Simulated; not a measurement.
Input and command of a plane-wave DFT calculation:

```yaml
crystal:
  lattice:
    - [2.9076478651, 0.0, 0.0]
    - [-1.4538239325, 2.5180969164, 0.0]
    - [14.5461871213, 8.3982450502, 19.3182034947]
  atoms:
    - { symbol: Ti, position: [0.4940235113, 0.2470117557, 0.0258823239] }
    - { symbol: Ti, position: [0.3409512857, 0.1704756429, 0.148775974] }
    - { symbol: Ti, position: [0.1878790601, 0.09393953, 0.271669624] }
    - { symbol: Ti, position: [0.0348068345, 0.0174034172, 0.3945632741] }
    - { symbol: Nb, position: [0.0348068345, 0.0174034172, 0.5195632741] }
    - { symbol: Nb, position: [0.1878790601, 0.09393953, 0.646669624] }
    - { symbol: Nb, position: [0.3409512857, 0.1704756429, 0.773775974] }
    - { symbol: Nb, position: [0.4940235113, 0.2470117557, 0.9008823239] }
basis:
  ecutwfc: 420
kpoints:
  mp_grid: { grid: [12, 12, 2] }
hamiltonian:
  xc: pbe
scf:
  occupations: { method: gaussian, width: 0.1 }
output:
  forces: true
  stress: true
  eigenvalues: true
  populations: true
  write_density: true
  write_potential: true
  elf: true
  volumetric_format: npy
relax:
  adjacent_minimum: "off"
  f_tol: 0.02
  max_steps: 70
  cell: { fix: [a, b, gamma], stress_tol: 0.15 }
```

```bash
dft run input.yaml --threads 1 --pin off --max-ram 2560MiB --backend cpu --events-out ev --progress --plain --runs-dir out
```

Processor: Intel(R) Xeon(R) Platinum 8488C (Sapphire Rapids), 1 thread, on a host shared with other jobs.

Problem. Estimate time, memory and problem size.

Solution. About 4.1 min on 1 thread of Intel(R) Xeon(R) Platinum 8488C (Sapphire Rapids) (shared host), peak memory 0.83 GiB. It solves 60 bands at 86 k points (the mesh reduced by symmetry) with about 2747 plane waves (on the last cell), in 38 SCF iterations over 6 ionic steps.
